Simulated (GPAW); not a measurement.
# YTl (Pm-3m) in GPAW: convergence with convergence criteria

Aim: find how far convergence criteria must go before the results for YTl settle, at PBE. This setting moves, with any that are tied to it; all else stays.

Program: GPAW 26.7.0. These are calculated values, not measurements. Logs are shortened: lines on timing, memory, paths and dates and some standing lists are left out, and cuts for length are marked. The log counts tension as positive stress, the text compression.

## Step 1: Starting point

Symmetry: Pm-3m, No. 221, cubic system. The conventional cell has a = 3.751 Å, b = 3.751 Å, c = 3.751 Å, α = 90.00°, β = 90.00°, γ = 90.00°. Tl (site symmetry m-3m) is surrounded by 8 Y at 3.25 Å. Around Y (site symmetry m-3m) lie 8 Tl at 3.25 Å.

## Step 2: With convergence criteria density=0.001 energy=0.01 eigenstates=0.0001

The input, run.py:

```python
from ase import Atoms
from ase.dft.bandgap import bandgap
from ase.io import write
from ase.units import GPa
from gpaw import GPAW, PW

atoms = Atoms(['Tl', 'Y'],
              cell=[[3.751, 0.0, 0.0],
                    [0.0, 3.751, 0.0],
                    [0.0, 0.0, 3.751]],
              scaled_positions=[[0.0, 0.0, 0.0],
                                [0.5, 0.5, 0.5]],
              pbc=True)

calc = GPAW(mode=PW(600),
            xc='PBE',
            kpts={'size': (7, 7, 7), 'gamma': True},
            occupations={'name': 'fermi-dirac', 'width': 0.05},
            nbands=23,
            convergence={'density': 0.001, 'energy': 0.01, 'eigenstates': 0.0001},
            maxiter=100,
            txt='gpaw.txt')
atoms.calc = calc
energy = atoms.get_potential_energy()
forces = atoms.get_forces()
stress = atoms.get_stress()
calc.write('gs.gpw')
write('result.traj', atoms)
print(f'Energy: {energy:.6f} eV')
print('Forces (eV/A):')
print(forces.round(4))
print('Stress (GPa):', (stress / GPa).round(3))
print('Fermi level:', round(calc.get_fermi_level(), 4), 'eV')
print(f'Gap: {bandgap(calc)[0]:.4f} eV, direct: {bandgap(calc, direct=True)[0]:.4f} eV')
```

Potentials or basis: GPAW PAW data sets (gpaw-data 1.2.1), pw.

Run with:

```sh
> OMP_NUM_THREADS=1 python run.py
```

Run time: 12 s. Hardware: 1 thread of Arm Neoverse V1, shared host; peak memory 0.16 GiB.

Results:

```
Free energy            : -7.9988 eV
Pressure               : 2.0 GPa
Band gap on the k mesh : none (metal or under the smearing width)
```

## Step 3: With convergence criteria default

Edit run.py of step 2 so:

```diff
@@ -19,3 +19,2 @@
             nbands=23,
-            convergence={'density': 0.001, 'energy': 0.01, 'eigenstates': 0.0001},
             maxiter=100,
```

Potentials or basis: GPAW PAW data sets (gpaw-data 1.2.1), pw.

Run with:

```sh
> OMP_NUM_THREADS=1 python run.py
```

It took 17 s on 1 thread of Arm Neoverse V1, shared host; peak memory 0.16 GiB.

The run converged. Its results:

* Free energy: -7.9988 eV
* Pressure: 2.0 GPa
* Band gap on the k mesh: none (metal or under the smearing width)

## Step 4: With convergence criteria density=1e-05 energy=1e-05

Edit run.py of step 3 so:

```diff
@@ -19,2 +19,3 @@
             nbands=23,
+            convergence={'density': 1e-05, 'energy': 1e-05},
             maxiter=100,
```

Run with:

```sh
> OMP_NUM_THREADS=1 python run.py
```

It took 17 s on 1 thread of Arm Neoverse V1, shared host; peak memory 0.16 GiB.

It converged, with:

```
Free energy            : -7.9988 eV
Pressure               : 2.0 GPa
Band gap on the k mesh : none (metal or under the smearing width)
```

## Step 5: With convergence criteria density=1e-05 forces=0.0001

Edit run.py of step 4 so:

```diff
@@ -19,3 +19,3 @@
             nbands=23,
-            convergence={'density': 1e-05, 'energy': 1e-05},
+            convergence={'density': 1e-05, 'forces': 0.0001},
             maxiter=100,
```

Run with:

```sh
> OMP_NUM_THREADS=1 python run.py
```

Wall time 18 s (1 thread of Arm Neoverse V1, shared host); peak memory 0.16 GiB.

It converged, with:

* Free energy: -7.9988 eV
* Pressure: 2.0 GPa
* Band gap on the k mesh: none (metal or under the smearing width)

## Step 6: With convergence criteria density=1e-06 energy=1e-06 eigenstates=1e-10

Edit run.py of step 5 so:

```diff
@@ -19,3 +19,3 @@
             nbands=23,
-            convergence={'density': 1e-05, 'forces': 0.0001},
+            convergence={'density': 1e-06, 'energy': 1e-06, 'eigenstates': 1e-10},
             maxiter=100,
```

Potentials or basis: GPAW PAW data sets (gpaw-data 1.2.1), pw.

Run with:

```sh
> OMP_NUM_THREADS=1 python run.py
```

gpaw.txt:

```text
__  _  _
 | _ |_)|_||  |
 |__||  | ||/\| - 26.7.0

Input parameters:
  mode=PW(ecut=600.0),
  convergence={'density': 1e-06, 'energy': 1e-06, 'eigenstates': 1e-10},
  kpts=MonkhorstPack(size=(7, 7, 7), gamma=True),
  maxiter=100,
  nbands=23,
  occupations=Occupations(name='fermi-dirac', width=0.05),
  xc=XC(name='PBE')

Diagonalizing LCAO Hamiltonian
Converting LCAO to pw mode
   .--------.
  /|        |
 * |        |
 | |   Y    |
 | |        |
 | .--------.
 |/        /
 Tl-------*

Atoms  # Å, Bohr magnetons
|   | symbol |        x |        y |        z |    initial magnetic moments |
|---|--------|----------|----------|----------|-----------------------------|
| 0 |     Tl | 0.000000 | 0.000000 | 0.000000 | ( 0.0000,  0.0000,  0.0000) |
| 1 |      Y | 1.875500 | 1.875500 | 1.875500 | ( 0.0000,  0.0000,  0.0000) |

Unit cell  # Å
| periodic |        x |        y |        z |  lengths |    angles |
|----------|----------|----------|----------|----------|-----------|
|      yes | 3.751000 | 0.000000 | 0.000000 | 3.751000 | 90.000000 |
|      yes | 0.000000 | 3.751000 | 0.000000 | 3.751000 | 90.000000 |
|      yes | 0.000000 | 0.000000 | 3.751000 | 3.751000 | 90.000000 |

Number of symmetries: 48
Symmetry operations  # r_c * U_cc + t_c -> r_c
|    | kind |            matrix            |
|----|------|------------------------------|
|  0 |  E   |  1, 0, 0,  0, 1, 0,  0, 0, 1 |
|  1 |  σ   |  1, 0, 0,  0, 1, 0,  0, 0,-1 |
|  2 |  σ   |  1, 0, 0,  0, 0, 1,  0, 1, 0 |
|  3 |  C4  |  1, 0, 0,  0, 0, 1,  0,-1, 0 |
|  4 |  C4  |  1, 0, 0,  0, 0,-1,  0, 1, 0 |
|  5 |  σ   |  1, 0, 0,  0, 0,-1,  0,-1, 0 |
|  6 |  σ   |  1, 0, 0,  0,-1, 0,  0, 0, 1 |
|  7 |  C2  |  1, 0, 0,  0,-1, 0,  0, 0,-1 |
|  8 |  σ   |  0, 1, 0,  1, 0, 0,  0, 0, 1 |
|  9 |  C2  |  0, 1, 0,  1, 0, 0,  0, 0,-1 |
| 10 |  C3  |  0, 1, 0,  0, 0, 1,  1, 0, 0 |
| 11 |  S6  |  0, 1, 0,  0, 0, 1, -1, 0, 0 |
| 12 |  S6  |  0, 1, 0,  0, 0,-1,  1, 0, 0 |
| 13 |  C3  |  0, 1, 0,  0, 0,-1, -1, 0, 0 |
| 14 |  C4  |  0, 1, 0, -1, 0, 0,  0, 0, 1 |
| 15 |  S4  |  0, 1, 0, -1, 0, 0,  0, 0,-1 |
| 16 |  C3  |  0, 0, 1,  1, 0, 0,  0, 1, 0 |
[... 143 lines left out ...]
  Trust region scale: 1.0
  Backstep threshold: 4.0
  History deletion threshold: 6.0
  Fourier metric: weight=20.0, sigma=0.015

occupation numbers:
  Fermi-Dirac:
    width: 0.0500  # eV

poisson solver:
  ecut: 4800.0  # eV

xc functional:
  name: PBE with 2 nearest neighbor stencil

convergence criteria:
- Maximum integral of absolute [dens]ity change: 1e-06 electrons / valence electron
- Maximum [total energy] change in last 3 cyles: 1e-06 eV / valence electron
- Maximum integral of absolute [eigenst]ate change: 1e-10 eV^2 / valence electron
maximum number of iterations: 100

SCF iterations
|iter     | |      energy | eigst |  dens |
|---------|-|-------------|-------|-------|
|iter:   1| |   -8.215884 | -0.09 |       |
|iter:   2| |   -8.173108 | -2.34 | -1.36 |
|iter:   3| |   -7.988664 | -1.79 | -1.40 |
|iter:   4| |   -7.990508 | -2.95 | -1.94 |
|iter:   5| |   -7.992174 | -3.67 | -2.27 |
|iter:   6| |   -7.992128 | -5.23 | -3.32 |
|iter:   7| |   -7.992138 | -6.61 | -3.81 |
|iter:   8| |   -7.992141c| -6.83 | -4.28 |
|iter:   9| |   -7.992142c| -8.04 | -4.89 |
|iter:  10| |   -7.992142c| -9.56 | -5.82 |
|iter:  11| |   -7.992142c|-10.21c| -6.24c|

Converged in 11 steps
Energy contributions relative to reference atoms: (reference = -642136.364204)

Energy contributions:
  Kinetic:           3.121142
  Coulomb:          -1.140205
  Zero:             -0.029144
  External:          0.000000
  Xc:               -9.937301
  Entropy:          -0.013269
  Spinorbit:         0.000000
  ----------------------------
  Free energy:      -7.998776
  Extrapolated:     -7.992142

dipole moment: (-15.547734, -15.547734, -15.547734)  # |e|*Ang

Fermi level: 8.626
Eigenvalues  # (at kpt = [0.000, 0.000, 0.000])
| band index |      eig [eV] | occ [0-2] |
|------------|---------------|-----------|
|          0 |       -34.440 |     2.000 |
|        ... |               |           |
|          4 |        -3.136 |     2.000 |
|          5 |        -3.136 |     2.000 |
|          6 |        -2.884 |     2.000 |
|          7 |        -2.884 |     2.000 |
|          8 |        -2.884 |     2.000 |
|          9 |        -0.384 |     2.000 |
[... 8 lines left out ...]
|         18 |        14.279 |     0.000 |
|         19 |        19.816 |     0.000 |
|        ... |               |           |
|         22 |        20.273 |     0.000 |

No gap
No difference between direct/indirect transitions

Forces  # eV/Ang
|        x |       y |       z |
|----------|---------|---------|
|  0.00000 | 0.00000 | 0.00000 |  # Tl   0
| -0.00000 | 0.00000 | 0.00000 |  # Y    1

Stress tensor  # eV/Ang^3
|         x |         y |         z |
|-----------|-----------|-----------|
| -0.012715 | -0.000000 |  0.000000 |
| -0.000000 | -0.012715 |  0.000000 |
|  0.000000 |  0.000000 | -0.012715 |

# Writing to gs.gpw (mode='')
```

Wall time 21 s (1 thread of Arm Neoverse V1, shared host); peak memory 0.16 GiB.

What came out:

- Free energy: -7.9988 eV
- Pressure: 2.0 GPa
- Band gap on the k mesh: none (metal or under the smearing width)

## Step 7: Result

| convergence criteria | energy less the tightest run, at zero smearing (meV/atom) | SCF cycles | CPU time (s) | peak memory (GiB) |
| --- | --- | --- | --- | --- |
| density=0.001 energy=0.01 eigenstates=0.0001 | 0.01 | 6 | 12 | 0.16 |
| default | 0.00 | 9 | 17 | 0.16 |
| density=1e-05 energy=1e-05 | 0.00 | 10 | 17 | 0.16 |
| density=1e-05 forces=0.0001 | 0.00 | 11 | 18 | 0.16 |
| density=1e-06 energy=1e-06 eigenstates=1e-10 | 0.00 | 11 | 21 | 0.16 |

Against the tightest run, the energy stays within 1 meV/atom from density=0.001 energy=0.01 eigenstates=0.0001 on. The tightest run that finished is the yardstick and may itself not be fully converged.
